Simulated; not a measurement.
# AlAs (F-43m): further runs, part 2 of 2

## (4) Phonons, PBEsol

The input, input.yaml:

```yaml
crystal:
  lattice:
    - [0.0, 2.8304, 2.8304]
    - [2.8304, 0.0, 2.8304]
    - [2.8304, 2.8304, 0.0]
  atoms:
    - { symbol: As, position: [0.75, 0.75, 0.75] }
    - { symbol: Al, position: [0.0, 0.0, 0.0] }
hamiltonian:
  xc: pbesol
  pseudopotentials: { kind: paw }
kpoints:
  mp_grid: { grid: [6, 6, 6] }
scf:
  occupations: { method: fixed }
phonons:
  method: dfpt
  dielectric: true
  rigid_motions: translations
  qmesh: [2, 2, 2]
  temperatures: { t_max: 1000, t_step: 100 }
  qpath:
    path:
      - [[0.0, 0.0, 0.0], [0.5, 0.0, 0.5], [0.5, 0.25, 0.75], [0.375, 0.375, 0.75], [0.0, 0.0, 0.0], [0.5, 0.5, 0.5], [0.625, 0.25, 0.625], [0.5, 0.25, 0.75], [0.5, 0.5, 0.5], [0.375, 0.375, 0.75]]
      - [[0.625, 0.25, 0.625], [0.5, 0.0, 0.5]]
    npoints: 8
```

Potentials or basis: built-in PAW.

Launch:

```console
dft run input.yaml --threads 2 --pin off --max-ram 5632MiB --backend cpu --events-out ev --progress --plain --runs-dir out
```

The program printed:

```text
Warning: phonons: the dynamical matrix that this run interpolates holds no multipole term above the dipole-dipole one, and a site of this crystal is no centre of inversion, so its interpolated transverse optical and acoustic branches and sound speeds can stay off near Gamma, and the density of states and the thermodynamics with them. What a run solves at a wave vector of phonons.qpoints, Gamma apart, where the deck admits one, is free of this, and under fd what a larger phonons.supercell samples
Warning: RAYON_NUM_THREADS=2 ignored (pool sized by the plan → 2); use --threads N
Engine: dft, x86_64-unknown-linux-gnu
Pseudopotentials: kind: paw
Pseudopotential: As, paw, valence charge 15, recommended cutoff 420 eV (normal), As.paw
Pseudopotential: Al, paw, valence charge 3, recommended cutoff 420 eV (normal), Al.paw
Functional definition: PBEsol
  exchange = pbesol_x
  correlation = pbesol_c
Crystal: 2 atoms, lattice volume = 45.350 Å³
Basis set: ecut = 420 eV, 893 PW (Γ), exchange–correlation on 54×54×54 points (8 copies of the dense FFT grid, shifted against one another)
Bands: 13, of which v1, the nominal top of the filled ones, is band 9 counted from 1 (8 counted from 0)
Symmetry: 24 space group operations
k-points: 46 of 216 (irreducible under 4 space group operations, time reversal used)
Non-local potential: As, projectors of the file, l = 0: 2, l = 1: 2, l = 2: 3, l = 3: 1
Non-local potential: Al, projectors of the file, l = 0: 2, l = 1: 2, l = 2: 1
PAW form: soft (Blöchl's): semilocal exchange-correlation on the pseudo side does not see the compensation charge
PAW frozen core: As, regenerated for the run's functional, and the local potential with it (the file was generated under x = pbe(κ = 0.804, μ = 0.2195149727645171), c = pbe(β = 0.06672455060314922))
PAW frozen core: Al, regenerated for the run's functional, and the local potential with it (the file was generated under x = pbe(κ = 0.804, μ = 0.2195149727645171), c = pbe(β = 0.06672455060314922))
PAW one-centre angular grid: As, 590 points (default); XC on 64 Gauss nodes
PAW one-centre angular grid: Al, 110 points (default); XC on 64 Gauss nodes
Initial density: superposition of atomic densities (neutral atoms: chi_scale 0, normalization atom), corrected by the library's trained network
Initial wavefunctions: pseudopotential atomic-orbital guess
Functional: x = pbesol(κ = 0.804, μ = 0.12345679012345678), c = pbesol(β = 0.046)
SCF iter   1: F=—  HF=-5338.431975 eV  |F-HF|=—  |Δ(HF+E_count)|=         —  Δρ=2.47e-3  dr2=4.84e-3  ethr=1.77e-3  ⟨swp⟩=4.7  Hψ=3091  notcnv=0  defer=82
preconditioner: auto → none  [insulator: Δε(μ)=1.292 eV  Ē_g=9.855 eV  n_scr=14 (ndim 8)  ℏωp=15.6 eV  f_vac=0.006  ε∞_Penn≈3.5]
SCF iter   2: F=—  HF=-5338.430415 eV  |F-HF|=—  |Δ(HF+E_count)|=   1.56e-3  Δρ=1.03e-3  dr2=4.85e-4  ethr=2.69e-5  ⟨swp⟩=2.7  Hψ=1335  notcnv=0  defer=84
SCF iter   3: F=—  HF=-5338.430418 eV  |F-HF|=—  |Δ(HF+E_count)|=   2.87e-6  Δρ=3.13e-4  dr2=4.17e-5  ethr=2.69e-6  ⟨swp⟩=3.0  Hψ=833  notcnv=0  defer=84
SCF iter   4: F=—  HF=-5338.430426 eV  |F-HF|=—  |Δ(HF+E_count)|=   7.55e-6  Δρ=7.28e-5  dr2=1.32e-6  ethr=2.32e-7  ⟨swp⟩=2.5  Hψ=881  notcnv=0
SCF iter   5: F=—  HF=-5338.430426 eV  |F-HF|=—  |Δ(HF+E_count)|=   2.31e-7  Δρ=8.96e-6  dr2=2.34e-8  ethr=7.33e-9  ⟨swp⟩=2.0  Hψ=993  notcnv=0
SCF iter   6: F=—  HF=-5338.430426 eV  |F-HF|=—  |Δ(HF+E_count)|=   7.20e-8  Δρ=3.18e-6  dr2=3.11e-9  ethr=1.30e-10  ⟨swp⟩=2.0  Hψ=1012  notcnv=0
SCF iter   7: F=—  HF=-5338.430426 eV  |F-HF|=—  |Δ(HF+E_count)|=   2.50e-9  Δρ=5.75e-7  dr2=1.51e-10  ethr=1.73e-11  ⟨swp⟩=2.0  Hψ=1012  notcnv=0
SCF iter   8: F=-5338.430426 eV  HF=-5338.430426 eV  |F-HF|=2.55e-11  |Δ(HF+E_count)|=  1.35e-10  Δρ=1.62e-7  dr2=7.44e-12  ethr=1.00e-12  ⟨swp⟩=7.0  Hψ=3338  notcnv=0
SCF 1 converged in 8 iterations: F = -5338.430426 eV  dr2 = 7.44e-12
NSCF: frozen V_eff on 2 k-points
DFPT response loops at Γ: preconditioner auto → none (the input reference at scf.mixing.eps_inf says where Resta's filter doesn't serve); β = 0.50; Broyden in place of MSR1
── the response to a field inside a basis, on 8×8×8 k-points: an SCF that follows is theirs, and a resumed run solves both again ──
Bands: 10, of which v1, the nominal top of the filled ones, is band 9 counted from 1 (8 counted from 0)
k-points: 60
Initial density: handed on by an earlier stage of this run
Initial wavefunctions: pseudopotential atomic-orbital guess (no wavefunctions were taken with the density)
Eigensolver: Dense (60 Hₖ)
SCF iter   1: F=—  HF=-5338.441489 eV  |F-HF|=—  |Δ(HF+E_count)|=         —  Δρ=3.34e-4  dr2=8.53e-5  ethr=1.00e-1
preconditioner: auto → none  [insulator: Δε(μ)=1.520 eV  Ē_g=7.652 eV  n_scr=14 (ndim 8)  ℏωp=15.6 eV  f_vac=0.001  ε∞_Penn≈5.2]
[... 25 lines left out ...]
  E_paw        = -2248.273586  (= ΣΔE_a)
  E_vpaw       = 226.594212  (= ΣTr[D̂ρ^β])
  E_aug_tail   = 0.000005  (compensation charges beyond the density's cutoff)
  E_ewald      = -1456.336059
  E_core_change = 0.985568  (= ΣΔE_core)
  E_smearing   = -0.000000  (= −TS)
  E_closure    = -0.000000  (closes the sum)
  Σ components = -5338.430426   (vs F -5338.430426, Δ=0.00e0)
--- Band table (eV; the first three rows and the last of 46) ---
  k-point 0: bands = ["-28.1194", "-28.1194", "-28.1194", "-28.1084", "-28.1084", "-5.6094", "6.2785", "6.2785", "6.2785", "8.2390", "10.5484", "10.5484", "10.5484"]
  k-point 1: bands = ["-28.1193", "-28.1191", "-28.1191", "-28.1084", "-28.1084", "-5.3408", "4.1630", "6.0156", "6.0156", "9.0396", "10.9833", "10.9833", "11.4174"]
  k-point 2: bands = ["-28.1191", "-28.1187", "-28.1187", "-28.1083", "-28.1083", "-4.6610", "1.7653", "5.6162", "5.6162", "8.5840", "11.1061", "11.1061", "13.6596"]
  k-point 45: bands = ["-28.1190", "-28.1186", "-28.1177", "-28.1085", "-28.1080", "-3.7752", "1.1521", "3.0792", "4.2365", "10.1370", "10.8040", "12.9441", "13.6249"]
--- Phonons (Γ-DFPT): 2 representative perturbations + reference, on 46 of 216 k-points (Σ response iterations 6) ---
  k mesh reduced under 4 symmetry operations, with k and −k counted as one. Each operation leaves every solved perturbation unchanged. A smaller set is not considered because the run solves the response to a homogeneous field
  ASR residual: 1.770e-4 → 0.000e0 eV/Å²; symmetrization residual: 2.283e-6 eV/Å²
  ASR residual per site (eV/Å²): 1.77e-4 3.86e-5
  Γ frequencies (cm⁻¹): 0.00 0.00 0.00 356.18 356.18 356.18
  ε∞ (high-frequency dielectric tensor):
        9.473132    -0.000000     0.000000
       -0.000000     9.473132     0.000000
        0.000000     0.000000     9.473132
  ε⁰ (static dielectric tensor: ions relaxed, cell fixed):
       11.467217    -0.000000    -0.000000
       -0.000000    11.467217    -0.000000
       -0.000000    -0.000000    11.467217
  ε⁰ − ε∞ (ionic part):
        1.994085     0.000000    -0.000000
        0.000000     1.994085    -0.000000
       -0.000000    -0.000000     1.994085
  softest optical mode at Γ: 356.18 cm⁻¹; the repairs (sum rule, projections) moved no ω² at Γ by more than (0.88 cm⁻¹)²
  Born effective charges Z* (e; rows j = field, columns β = displacement):
    site 0:
        -2.15062    0.00000    0.00000
        -0.00000   -2.15062   -0.00000
         0.00000   -0.00000   -2.15062
    site 1:
         2.15062   -0.00000   -0.00000
         0.00000    2.15062    0.00000
        -0.00000    0.00000    2.15062
  Z* charge neutrality: 4.677e-5 e pre-enforcement
  solved inside a basis spanned on kpoints, on 8×8×8 k-points transformed towards the longest dipole: ε∞ is read to err by 2.7e-2, Z* by 1.6e-2 e (field_mesh: kpoints solves on kpoints); Z* is corrected for what the basis lacks
  optical modes at Γ without the LO–TO term, one row a degenerate level:
      ω (cm⁻¹)  modes    IR ((D/Å)²/amu)
        356.18      3            16.1371
  optical modes at Γ + LO–TO along q̂ = [1.0000, 0.0000, 0.0000]:
      ω (cm⁻¹)  modes    IR ((D/Å)²/amu)
        356.18      2            10.7581
        391.88      1             5.3790
  optical modes at Γ + LO–TO along q̂ = [0.0000, 1.0000, 0.0000]:
      ω (cm⁻¹)  modes    IR ((D/Å)²/amu)
        356.18      2            10.7581
        391.88      1             5.3790
  optical modes at Γ + LO–TO along q̂ = [0.0000, 0.0000, 1.0000]:
      ω (cm⁻¹)  modes    IR ((D/Å)²/amu)
        356.18      2            10.7581
        391.88      1             5.3790
--- Phonons (arbitrary-q DFPT): 3 irreducible q on the 2×2×2 mesh ---
  q = [0.0000, 0.0000, 0.0000] (star 1, of the zone-centre solve; hermiticity 4.93e-7, symmetrization 2.62e-13): -0.00 0.00 0.00 356.18 356.18 356.18
  q = [0.0000, 0.0000, -0.5000] (star 4, 2 solved perturbations on 68 of 216 k-point pairs; hermiticity 3.76e-7, symmetrization 1.02e-12): 68.29 68.29 207.61 345.77 345.77 365.18
  q = [0.0000, -0.5000, -0.5000] (star 3, 4 solved perturbations in 152 linear systems a pass and spin channel, the states on 46 of 216 k-point pairs; hermiticity 5.60e-7, symmetrization 6.38e-13): 91.63 91.63 211.10 329.55 329.55 386.36
  sum rule: each row above includes the acoustic sum rule's correction from the zone centre's row sums; it moved no ω² by more than (0.80 cm⁻¹)²
  mesh force constants: q→R imaginary residual 4.83e-17; ASR residual 1.770e-4 → 0.000e0 eV/Å²; symmetrization residual 3.553e-15 eV/Å²
  interpolated dispersion: 83 rows × 6 modes
  density of states and harmonic sums: on the 20×20×20 q-mesh, interpolated from the force constants of a 2×2×2 supercell (with the dipole–dipole term)
  largest difference from the sums on the solved wave vectors: F 6.03e-2 eV, S 9.27e-5 and C_V 3.22e-5 eV/K
  zero-point energy: 0.087650 eV/cell   skipped modes (ω ≤ 0): 3   left out of the sums: 6.25e-5 of the cell's modes: C_V's classical limit lies that fraction below 3 k_B per atom; for a crystal, a wire or a layer, F and S can be off by more, and a phonons.interpolated_qmesh denser along its periods is the remedy for the sampling
```

Wall time 91 s (2 threads of Intel Xeon at 2.50GHz (Skylake/Cascade Lake), shared host); peak memory 0.51 GiB.

Results:

```
Free energy                                        : -5338.4304 eV
Band gap on the k mesh                             : 1.33 eV, indirect (least direct gap 1.96 eV)
Electronic dielectric tensor (diagonal)            : 9.47
Born charges (mean of the diagonal)                : As -2.15; Al +2.15 e
Highest phonon frequency, LO-TO splitting left out : 386 cm⁻¹
Static dielectric tensor (diagonal)                : 11.47
```

Phonon frequencies in cm⁻¹ (negative: imaginary):
```
                q point            frequencies
  (0.000, 0.000, 0.000)      0 0 0 356 356 356
 (0.000, 0.000, -0.500)  68 68 208 346 346 365
(0.000, -0.500, -0.500)  92 92 211 330 330 386
```

Electronic dielectric tensor:
```
9.47 0.00 0.00
0.00 9.47 0.00
0.00 0.00 9.47
```

Born effective charge tensors (e):
atom 1, As
```
-2.15  0.00  0.00
 0.00 -2.15  0.00
 0.00  0.00 -2.15
```
atom 2, Al
```
2.15 0.00 0.00
0.00 2.15 0.00
0.00 0.00 2.15
```

Static dielectric tensor, electrons and zone-centre modes:
```
11.47  0.00  0.00
 0.00 11.47  0.00
 0.00  0.00 11.47
```

Caveat: the q mesh is small, so phonon branches between its points and thermal values are rough; the PAW data sets come from PBE, with cores solved anew for the run's functional, which leaves a small shift of forces and pressure.

## (5) Elastic constants, PBEsol

The input, input.yaml:

```yaml
crystal:
  lattice:
    - [0.0, 2.8304, 2.8304]
    - [2.8304, 0.0, 2.8304]
    - [2.8304, 2.8304, 0.0]
  atoms:
    - { symbol: As, position: [0.75, 0.75, 0.75] }
    - { symbol: Al, position: [0.0, 0.0, 0.0] }
hamiltonian:
  xc: pbesol
  pseudopotentials: { kind: paw }
kpoints:
  mp_grid: { grid: [6, 6, 6] }
scf:
  occupations: { method: fixed }
output:
  forces: true
  stress: true
elastic:
  mode: relaxed_ion
  stencil: two_point
```

Launch:

```console
dft run input.yaml --threads 2 --pin off --max-ram 5632MiB --backend cpu --events-out ev --progress --plain --runs-dir out
```

Run time: 38 s. Hardware: 2 threads of Intel Xeon at 2.50GHz (Skylake/Cascade Lake), shared host; peak memory 0.38 GiB.

The run converged. Its results:

```
Free energy                     : -5338.4304 eV
Pressure                        : 0.6 GPa
Band gap on the k mesh          : 1.33 eV, indirect (least direct gap 1.96 eV)
Elastic constants C11, C12, C44 : 111, 57, 52 GPa
Voigt bulk modulus              : 75 GPa
```

Levels at points of the mesh, in eV from the valence-band top:
| k point | band 7 | band 8 | band 9 | band 10 | band 11 | band 12 |
| --- | --- | --- | --- | --- | --- | --- |
| (0.00, 0.00, 0.00) | 0.00 | 0.00 | 0.00 | 1.96 | 4.27 | 4.27 |
| (0.00, 0.00, -0.50) | -5.59 | -0.82 | -0.82 | 2.08 | 4.64 | 4.64 |
| (0.00, -0.50, -0.50) | -5.43 | -2.18 | -2.18 | 1.33 | 2.22 | 10.27 |

Elastic tensor in Voigt notation (GPa, in the Cartesian axes of the cell as first typed):
```
111  57  57   0   0   0
 57 111  57   0   0   0
 57  57 111   0   0   0
  0   0   0  52   0   0
  0   0   0   0  52   0
  0   0   0   0   0  52
```

Caveat: the PAW data sets come from PBE, with cores solved anew for the run's functional, which leaves a small shift of forces and pressure.

## (6) Overview

```tsv
task	level	k mesh	q mesh	points for each segment of the path	atoms under strain	gap on the mesh (eV)
Born charges and dielectric tensor	LDA	8 × 8 × 8	-	-	-	1.35
phonons	PBE	6 × 6 × 6	2 × 2 × 2	8	-	1.44
phonons	PBEsol	6 × 6 × 6	2 × 2 × 2	8	-	1.33
elastic constants	PBEsol	6 × 6 × 6	-	-	relaxed	1.33
```

Alike in all rows: potentials or basis built-in PAW; no spin polarisation; cell as given; cutoff (eV) 420; smearing fixed.

On the cell as given the gap runs from 1.33 eV (PBEsol) to 1.44 eV (PBE); the meshes differ, which moves gaps too.

Caveats: the PAW data sets come from PBE, with cores solved anew for the run's functional, which leaves a small shift of forces and pressure (some runs).

Total energies depend on the potentials used, so only differences within one code and one set of settings carry meaning.

## (7) Against experiment

Step 2. Measured high-frequency dielectric constant of AlAs: 8.16 (a printed reference work, textbook). This calculation gives 9.55 (+17.0 %).

Step 3. A measured high-frequency dielectric constant of AlAs is 8.16 (a printed reference work, textbook); the calculated 9.29 misses it by +13.8 %.

Step 4. Measured high-frequency dielectric constant of AlAs: 8.16 (a printed reference work, textbook). This calculation gives 9.47 (+16.1 %).
